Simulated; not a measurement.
# Energy landscape near a K structure

Level of theory: DFT PBE, scalar-relativistic, plane waves, PAW.

Settings: cutoff 420 eV, Γ-centred mesh 12×12×12 on the computed 2-atom cell, Gaussian smearing of 0.10 eV; no spin polarisation.

Reference cell:

```
CELL_PARAMETERS angstrom
-2.20811 2.20811 8.04587
2.20811 -2.20811 8.04587
2.20811 2.20811 -8.04587
ATOMIC_POSITIONS crystal
K 0.25000 0.75000 0.50000
K 0.50000 0.50000 0.00000
```

Each variant moves atoms of this cell by the vectors given, if any (Å), and then applies a symmetric strain (tensor components, Cartesian axes). The reference cell isn't relaxed at this level. Energies are per atom at zero smearing, counted from the lowest variant. Pressure is positive in compression.

1. strain (xx yy zz yz xz xy, %) -2.89 -3.28 -4.58 0.00 0.00 0.00; moves: K1 (0.000, 0.000, -0.150); K2 (0.000, 0.000, 0.150)
2. strain (xx yy zz yz xz xy, %) 8.19 1.48 -3.10 0.00 4.19 0.00; moves: K1 (-0.113, 0.000, 0.099); K2 (0.113, 0.000, -0.099)
3. strain (xx yy zz yz xz xy, %) -1.43 -3.68 -5.18 0.00 0.00 0.00; moves: K1 (0.000, 0.000, 0.060); K2 (0.000, 0.000, -0.060)

| variant | ΔE (meV/atom) | P (GPa) | largest force (eV/Å) | space group |
| --- | --- | --- | --- | --- |
| 1 | 10.5 | 0.40 | 0.17 | Imma |
| 2 | 12.3 | -0.13 | 0.10 | C2/m |
| 3 | 0.0 | 0.34 | 0.06 | Imma |

This form isn't the element's structure at ambient conditions.

Cost: 3 timed runs behind this (PBE single point; inputs of 2 atoms) took 25 to 43 s of wall time each, on one thread (processor not recorded). The program was a development build.
